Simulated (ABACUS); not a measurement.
# TlBr (Fm-3m) in ABACUS: a series of runs

One crystal, TlBr, is run at these levels: PBE; tasks: single point.

Program: ABACUS 3.10.1. These are calculated values, not measurements. Logs are shortened: lines on timing, memory, paths and dates and some standing lists are left out, and cuts for length are marked.

**1. The structure**

The structure is cubic, space group Fm-3m (No. 225). Conventional cell: a = 6.684 Å, b = 6.684 Å, c = 6.684 Å, α = 90.00°, β = 90.00°, γ = 90.00°. Tl (site symmetry m-3m) is surrounded by 6 Br at 3.34 Å. Br (site symmetry m-3m) is surrounded by 6 Tl at 3.34 Å.

The cell comes from a database or a generator and needn't be the stable form of this composition.

**2. Single point, PBE**

INPUT reads:

```
INPUT_PARAMETERS
suffix              TlBr
calculation         scf
basis_type          lcao
pseudo_dir          ./
orbital_dir         ./
symmetry            1
dft_functional      pbe
ecutwfc             100
pseudo_rcut         10
nspin               1
nbands              14
ks_solver           genelpa
smearing_method     fd
smearing_sigma      0.00367493
scf_thr             1e-07
scf_nmax            100
mixing_type         broyden
mixing_beta         0.7
cal_force           1
cal_stress          1
out_mul             1
```

STRU reads:

```
ATOMIC_SPECIES
Tl 204.3800 Tl.upf
Br 79.9040 Br.upf

NUMERICAL_ORBITAL
Tl_confined-atom_8au_2s2p2d.orb
Br_confined-atom_7au_2s2p1d.orb

LATTICE_CONSTANT
1.8897261246

LATTICE_VECTORS
0.0000000000 3.3420417635 3.3420417635
3.3420417635 0.0000000000 3.3420417635
3.3420417635 3.3420417635 0.0000000000

ATOMIC_POSITIONS
Direct

Tl
0.0
1
0.0000000000 0.0000000000 0.0000000000 1 1 1

Br
0.0
1
0.5000000000 0.5000000000 0.5000000000 1 1 1
```

KPT reads:

```
K_POINTS
0
Gamma
7 7 7 0 0 0
```

Potentials or basis: PseudoDojo NC SR 0.4.1 PBE standard, DZP LCAO (the cutoffs set its grid).

The run is started by

```console
$ OMP_NUM_THREADS=1 mpirun -np 4 abacus > log
```

running log:

```text
ABACUS v3.10.1

               Atomic-orbital Based Ab-initio Computation at UStc

 ------------------------------------------------------------------------------------

 READING GENERAL INFORMATION
                           global_out_dir = OUT.TlBr/
                           global_in_card = INPUT
                               pseudo_dir = ./
                              orbital_dir = ./
                                    DSIZE = 4
                                    GSIZE = 1

 READING UNITCELL INFORMATION
                                    ntype = 2
                  lattice constant (Bohr) = 1.88973
              lattice constant (Angstrom) = 1

 READING ATOM TYPE 1
                               atom label = Tl
                      L=0, number of zeta = 2
                      L=1, number of zeta = 2
                      L=2, number of zeta = 2
             number of atom for this type = 1

 READING ATOM TYPE 2
                               atom label = Br
                      L=0, number of zeta = 2
                      L=1, number of zeta = 2
                      L=2, number of zeta = 1
             number of atom for this type = 1

                        TOTAL ATOM NUMBER = 2
DIRECT COORDINATES
    atom                   x                   y                   z     mag                  vx                  vy                  vz
taud_Tl1            0.0000000000        0.0000000000        0.0000000000  0.0000        0.0000000000        0.0000000000        0.0000000000
taud_Br1            0.5000000000        0.5000000000        0.5000000000  0.0000        0.0000000000        0.0000000000        0.0000000000

                          Volume (Bohr^3) = 503.805
                             Volume (A^3) = 74.6561

 Lattice vectors: (Cartesian coordinate: in unit of a_0)
                   +0            +3.34204            +3.34204
             +3.34204                  +0            +3.34204
             +3.34204            +3.34204                  +0
 Reciprocal vectors: (Cartesian coordinate: in unit of 2 pi/a_0)
            -0.149609           +0.149609           +0.149609
            +0.149609           -0.149609           +0.149609
            +0.149609           +0.149609           -0.149609
 The esolver type has been set to : ksdft_lcao

                PAO radial cut off (Bohr) = 10

 Read in pseudopotential file is Tl.upf
                     pseudopotential type = NC
          exchange-correlation functional = PBE
                 nonlocal core correction = 1
                        valence electrons = 13
                                     lmax = 2
                           number of zeta = 3
                     number of projectors = 6
                           L of projector = 0
[... 5 lines left out ...]
                PAO radial cut off (Bohr) = 10

 Read in pseudopotential file is Br.upf
                     pseudopotential type = NC
          exchange-correlation functional = PBE
                 nonlocal core correction = 1
                        valence electrons = 7
                                     lmax = 2
                           number of zeta = 2
                     number of projectors = 6
                           L of projector = 0
                           L of projector = 0
                           L of projector = 1
                           L of projector = 1
                           L of projector = 2
                           L of projector = 2
     initial pseudo atomic orbital number = 13

 SETUP THE ELECTRONS NUMBER
            electron number of element Tl = 13
      total electron number of element Tl = 13
            electron number of element Br = 7
      total electron number of element Br = 7
            AUTOSET number of electrons:  = 20
                           occupied bands = 10
                                   NLOCAL = 31
                                   NBANDS = 14
                                   NBANDS = 14
                                   NLOCAL = 31

%%%%%%%%%%%%%%%%%%%%%%%%%%%%%%%%%%%%%%%%%%%%%%%%%%%%%%%%%%%%%%%%%%%%%%%%%%%%%%%%%%%%%%%%%%%%%%%%%%%%%%%%%%
 Warning: the number of valence electrons in pseudopotential > 3 for Tl: [Xe] 4f14 5d10 6s2 6p1
 Pseudopotentials with additional electrons can yield (more) accurate outcomes, but may be less efficient.
 If you're confident that your chosen pseudopotential is appropriate, you can safely ignore this warning.
%%%%%%%%%%%%%%%%%%%%%%%%%%%%%%%%%%%%%%%%%%%%%%%%%%%%%%%%%%%%%%%%%%%%%%%%%%%%%%%%%%%%%%%%%%%%%%%%%%%%%%%%%%

 SETUP THE PLANE WAVE BASIS
 energy cutoff for charge/potential (unit:Ry) = 400
            fft grid for charge/potential = [ 60, 60, 60 ]
                        fft grid division = [ 3, 3, 3 ]
        big fft grid for charge/potential = [ 20, 20, 20 ]
                                     nbxx = 2000
                                     nrxx = 54000

 SETUP PLANE WAVES FOR CHARGE/POTENTIAL
                    number of plane waves = 68105
                         number of sticks = 2209

 PARALLEL PW FOR CHARGE/POTENTIAL
     PROC   COLUMNS(POT)             PW
        1            552          17026
        2            552          17026
        3            553          17028
        4            552          17025
 --------------- sum -------------------
        4           2209          68105
                            number of |g| = 539
                                  max |g| = 36.1708
                                  min |g| = 0.179063

[... 26 lines left out ...]
                                    IBRAV = 3
                                  BRAVAIS = FACE CENTERED CUBIC
                       LATTICE CONSTANT A = 6.68408
Original cell was already a primitive cell.
                        ROTATION MATRICES = 48
              PURE POINT GROUP OPERATIONS = 48
                   SPACE GROUP OPERATIONS = 48
                              POINT GROUP = O_h
               POINT GROUP IN SPACE GROUP = O_h

 SETUP K-POINTS
                                    nspin = 1
                   Input type of k points = Monkhorst-Pack(Gamma)
                                   nkstot = 343
                       right hand lattice = 1
(for reciprocal lattice: )
                             BRAVAIS TYPE = 2
                     BRAVAIS LATTICE NAME = 02. Cubic I (body-centered)
                                    ibrav = 2
                       right hand lattice = 1
(for k-lattice: )
                             BRAVAIS TYPE = 2
                     BRAVAIS LATTICE NAME = 02. Cubic I (body-centered)
                                    ibrav = 2
                       right hand lattice = 1
                        ROTATION MATRICES = 48
                               nkstot_ibz = 20
K-POINTS REDUCTION ACCORDING TO SYMMETRY
     IBZ    DIRECT_X    DIRECT_Y    DIRECT_Z  WEIGHT  ibz2bz
       1  0.00000000  0.00000000  0.00000000  0.0029       0
       2  0.14285714  0.14285714  0.14285714  0.0233       1
       3  0.28571429  0.28571429  0.28571429  0.0233       2
       4  0.42857143  0.42857143  0.42857143  0.0233       3
       5  0.14285714  0.14285714  0.00000000  0.0175       8
       6  0.28571429  0.14285714  0.28571429  0.0700       9
[... 12 lines left out ...]
      19 -0.42857143  0.42857143  0.14285714  0.0700      74
      20 -0.28571429  0.42857143  0.28571429  0.0700      75

                               nkstot now = 20
[... K-POINTS DIRECT COORDINATES: 20 rows ...]

           k-point number in this process = 20
       minimum distributed K point number = 20
[... stars of the k points ...]

[... K-POINTS CARTESIAN COORDINATES: 20 rows ...]

[... K-POINTS DIRECT COORDINATES: 20 rows ...]

 SETUP PLANE WAVES FOR WAVE FUNCTIONS
     energy cutoff for wavefunc (unit:Ry) = 100
              fft grid for wave functions = [ 60, 60, 60 ]
                    number of plane waves = 10417
                         number of sticks = 637

 PARALLEL PW FOR WAVE FUNCTIONS
     PROC   COLUMNS(POT)             PW
        1            159           2604
        2            159           2604
        3            159           2604
        4            160           2605
 --------------- sum -------------------
        4            637          10417

 SET NONLOCAL PSEUDOPOTENTIAL PROJECTORS
 SET NONLOCAL PSEUDOPOTENTIAL PROJECTORS
 max number of nonlocal projetors among all species is 6

 -------------------------------------------
 SELF-CONSISTENT
 -------------------------------------------

 SETUP SEARCHING RADIUS FOR PROGRAM TO SEARCH ADJACENT ATOMS
                  longest orb rcut (Bohr) = 8
   longest nonlocal projector rcut (Bohr) = 2.62
                     search radius (Bohr) = 21.2
              searching radius is (Bohr)) = 21.2
         searching radius unit is (Bohr)) = 1.89
                         PeriodicBoundary = 1
                        Radius(unit:lat0) = 11.2
                                   glayer = [ 4, 4, 4 ]
                             glayer_minus = [ 3, 3, 3 ]

Find the coordinate range of the input atom(unit:lat0).
                                  min_tau = [ -20.1, -20.1, -20.1 ]
                                  max_tau = [ 23.4, 23.4, 23.4 ]
                                BoxNumber = [ 7, 7, 7 ]

 SETUP EXTENDED REAL SPACE GRID FOR GRID INTEGRATION
                          real space grid = [ 60, 60, 60 ]
                 big cell numbers in grid = [ 20, 20, 20 ]
             meshcell numbers in big cell = [ 3, 3, 3 ]
                        extended fft grid = [ 22, 22, 22 ]
                dimension of extened grid = [ 65, 65, 65 ]
                            UnitCellTotal = 125
              Atom number in sub-FFT-grid = 2
    Local orbitals number in sub-FFT-grid = 31
                                ParaV.nnr = 11938
                                 init_chg = atomic

 LCAO ALGORITHM --------------- ION=   1  ELEC=   1--------------------------------

 Density error is 0.0474646972613
----------------------------------------------------------
     Energy           Rydberg                 eV
----------------------------------------------------------
 E_KohnSham     -153.1894425144      -2084.2492916396
 E_Harris       -153.3227634221      -2086.0632156468
 E_Fermi        0.3495315580         4.7556208199
----------------------------------------------------------
[... 80 lines left out ...]
 Density error is 1.95047566411e-08
----------------------------------------------------------
     Energy           Rydberg                 eV
----------------------------------------------------------
 E_KohnSham     -153.2046619485      -2084.4563626631
 E_KS(sigma->0) -153.2046619485      -2084.4563626631
 E_Harris       -153.2046618088      -2084.4563607633
 E_band         -5.1127861029        -69.5630236541
 E_one_elec     -42.1964199473       -574.1117464847
 E_Hartree      32.5377751872        442.6991427891
 E_xc           -48.7140132171       -662.7881522004
 E_Ewald        -94.8320039712       -1290.2556067670
 E_entropy(-TS) -0.0000000000        -0.0000000000
 E_descf        0.0000000000         0.0000000000
 E_exx          0.0000000000         0.0000000000
 E_Fermi        0.3609602423         4.9111160470
----------------------------------------------------------

 charge density convergence is achieved
 final etot is -2084.4563627 eV
 EFERMI = 4.911116047 eV

 STATE ENERGY(eV) AND OCCUPATIONS    NSPIN == 1
 1/20 kpoint (Cartesian) = 0.0000 0.0000 0.0000 (2149 pws)
       1       -9.93876     0.00583090
       2       -6.18841     0.00583090
       3       -6.18841     0.00583090
       4       -6.18841     0.00583090
       5       -6.18045     0.00583090
       6       -6.18045     0.00583090
       7      -0.370554     0.00583090
       8        2.24400     0.00583090
       9        2.24400     0.00583090
      10        2.24400     0.00583090
      11        10.0455    1.47537e-47
      12        10.0455    1.47537e-47
      13        10.0455    1.47537e-47
      14        12.4812    1.02917e-68
[... 66 lines left out ...]
       1       -9.85708       0.139942
       2       -6.19310       0.139942
       3       -6.18972       0.139942
       4       -6.18580       0.139942
       5       -6.17206       0.139942
       6       -6.16637       0.139942
       7      -0.845186       0.139942
       8        2.10684       0.139942
       9        2.15089       0.139942
      10        3.03489       0.139942
      11        7.40206    3.23520e-23
      12        9.01990    2.86742e-37
      13        9.23293    4.04695e-39
      14        12.1822    9.77887e-65

[... levels at 14 further k points ...]

 correction force for each atom along direction 1 is 1.51724e-14
 correction force for each atom along direction 2 is -4.00178e-16
 correction force for each atom along direction 3 is 8.52037e-15
------------------------------------------------------------------------------------------
 TOTAL-FORCE (eV/Angstrom)
------------------------------------------------------------------------------------------
                       Tl1         0.0000000000         0.0000000000         0.0000000000
                       Br1         0.0000000000         0.0000000000         0.0000000000
------------------------------------------------------------------------------------------

----------------------------------------------------------------
 TOTAL-STRESS (KBAR)
----------------------------------------------------------------
        10.0155892014         0.0000000000         0.0000000000
         0.0000000000        10.0155892014        -0.0000000000
         0.0000000000        -0.0000000000        10.0155892014
----------------------------------------------------------------
 TOTAL-PRESSURE: 10.015589 KBAR

 --------------------------------------------
 !FINAL_ETOT_IS -2084.4563626630915678 eV
 --------------------------------------------
```

It took 3.5 s on 4 MPI ranks of Intel Xeon at 2.60GHz (Ice Lake), shared host; peak memory 0.44 GiB.

Results:

* Free energy: -2084.4564 eV
* Pressure: 1.0 GPa
* Band gap on the k mesh: 2.52 eV, direct
* Mulliken charges: Tl +0.46; Br -0.46 e

Caveat: the atomic orbitals were generated for these runs and aren't a published set; Mulliken charges move with the basis; spin-orbit coupling is left out, which as a rule narrows the gap of such compounds by several tenths of an eV; an odd mesh through Γ misses points on the zone boundary, where band edges often lie; the basis of atomic orbitals isn't converged, which shifts pressures, moduli and gaps.

**3. Single point, PBE (atoms moved at random, drawn with an rms of 0.05 Å)**

INPUT is that of step 2.

STRU, as its differences from that of step 2:

```diff
@@ -22,3 +22,3 @@
 1
-0.0000000000 0.0000000000 0.0000000000 1 1 1
+0.0025060000 0.0010580000 -0.0059300000 1 1 1
 
@@ -27,2 +27,2 @@
 1
-0.5000000000 0.5000000000 0.5000000000 1 1 1
+0.4875010000 0.5066630000 0.4954570000 1 1 1
```

KPT is that of step 2.

Potentials or basis: PseudoDojo NC SR 0.4.1 PBE standard, DZP LCAO (the cutoffs set its grid).

The run is started by

```console
$ OMP_NUM_THREADS=1 mpirun -np 4 abacus > log
```

Run time: 5.1 s. Hardware: 4 MPI ranks of Intel Xeon at 2.60GHz (Ice Lake), shared host; peak memory 0.56 GiB.

The run converged. Its results:

| Quantity | Value |
| --- | --- |
| Free energy | -2084.4547 eV |
| Pressure | 1.0 GPa |
| Largest force | 0.055 eV/Å |
| Band gap on the k mesh | 2.52 eV, direct |
| Mulliken charges | Tl +0.46; Br -0.46 e |

Forces on the atoms (eV/Å):
```
Tl   0.021 -0.042 -0.029
Br  -0.021  0.042  0.029
```

Levels at points of the mesh, in eV from the valence-band top:
```tsv
k point	band 6	band 7	band 8	band 9	band 10	band 11	band 12	band 13	band 14
(0.00, 0.00, 0.00)	-9.91	-4.10	-1.49	-1.49	-1.49	6.30	6.31	6.31	8.75
```

Caveat: the atomic orbitals were generated for these runs and aren't a published set; Mulliken charges move with the basis; spin-orbit coupling is left out, which as a rule narrows the gap of such compounds by several tenths of an eV; an odd mesh through Γ misses points on the zone boundary, where band edges often lie; the basis of atomic orbitals isn't converged, which shifts pressures, moduli and gaps.

**4. Single point, PBE**

INPUT, as its differences from that of step 3:

```diff
@@ -11,3 +11,3 @@
 nspin               1
-nbands              14
+nbands              13
 ks_solver           genelpa
@@ -22 +22,4 @@
 out_mul             1
+out_chg             1
+out_pot             2
+out_elf             1
```

STRU reads:

```
ATOMIC_SPECIES
Tl 204.3800 Tl.upf
Br 79.9040 Br.upf

NUMERICAL_ORBITAL
Tl_confined-atom_8au_1s1p1d.orb
Br_confined-atom_7au_1s1p.orb

LATTICE_CONSTANT
1.8897261246

LATTICE_VECTORS
0.0000000000 3.3420417635 3.3420417635
3.3420417635 0.0000000000 3.3420417635
3.3420417635 3.3420417635 0.0000000000

ATOMIC_POSITIONS
Direct

Tl
0.0
1
0.0000000000 0.0000000000 0.0000000000 1 1 1

Br
0.0
1
0.5000000000 0.5000000000 0.5000000000 1 1 1
```

KPT is that of step 3.

Potentials or basis: PseudoDojo NC SR 0.4.1 PBE standard, SZ LCAO (the cutoffs set its grid).

The run is started by

```console
$ OMP_NUM_THREADS=1 mpirun -np 4 abacus > log
```

Run time: 2.6 s. Hardware: 4 MPI ranks of Intel Xeon at 2.60GHz (Ice Lake), shared host; peak memory 0.36 GiB.

The run converged, but some of its settings lie outside the range that counts as converged, so its numbers aren't taken as properties of the crystal.

What came out:

```yaml
Free_energy: -2084.2109 eV
Pressure: 1.0 GPa
Band_gap_on_the_k_mesh: 2.38 eV, direct
Mulliken_charges: Tl +0.33; Br -0.33 e
```

Caveat: the atomic orbitals were generated for these runs and aren't a published set; Mulliken charges move with the basis; spin-orbit coupling is left out, which as a rule narrows the gap of such compounds by several tenths of an eV; an odd mesh through Γ misses points on the zone boundary, where band edges often lie; the basis of atomic orbitals isn't converged, which shifts pressures, moduli and gaps.
